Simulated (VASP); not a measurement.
TiSe2:

```
Se Ti
1.0
     3.53600    0.00000    0.00000
    -1.76800    3.06227    0.00000
     0.00000    0.00000    6.00400
Se Ti
2 1
Cartesian
  1.7680 1.0208 4.4718
  0.0000 2.0415 1.5322
  0.0000 0.0000 0.0000
```

* Program: VASP 6.6.1
* Task: single point
* Functional: PBE
* Potentials or basis: VASP PAW PBE potentials, release 64 (Se, Ti_sv)
* Cutoff: 520 eV
* k mesh: 9 × 9 × 5
* Occupations: fermi-dirac, width 0.05 eV
* Spin: no spin polarisation

On this cell: pressure 1.6 GPa; largest force 0.089 eV/Å; band gap on the k mesh none (metal or under the smearing width).

The same run follows on a disturbed copy (atoms moved at random, drawn with an rms of 0.05 Å):

```
CELL_PARAMETERS angstrom
3.53600 0.00000 0.00000
-1.76800 3.06227 0.00000
0.00000 0.00000 6.00400
ATOMIC_POSITIONS crystal
Se 0.67909 0.33728 0.74300
Se 0.33424 0.67210 0.25542
Ti 0.99715 0.97833 0.00430
```

Task: What does the disturbed cell give?

Result: The energy (extrapolated to zero smearing) moves by +7.0 meV/atom; pressure 1.5 GPa; largest force 0.494 eV/Å; band gap on the k mesh none (metal or under the smearing width).

Forces in eV/Å, atoms in the order of the input:
```
Se  -0.089 -0.119  0.132
Se   0.174 -0.173  0.257
Ti  -0.085  0.292 -0.389
```

Stress tensor (GPa, compression positive):
```
 1.37 -0.28  0.93
-0.28  0.99 -0.16
 0.93 -0.16  2.26
```

Caveats: this functional lacks dispersion, which binds the layers, so the pressure and a relaxed spacing across them are unreliable (some runs).

Run times: of two timed runs behind this (PBE single point; inputs of 3 atoms), the shorter took 68 s of wall time and the longer 3.6 min, on one MPI rank of Intel Xeon Platinum 8488C (Sapphire Rapids). Launch command: `mpirun -np 1 vasp_std > vasp.out`. The hosts were shared with other jobs.
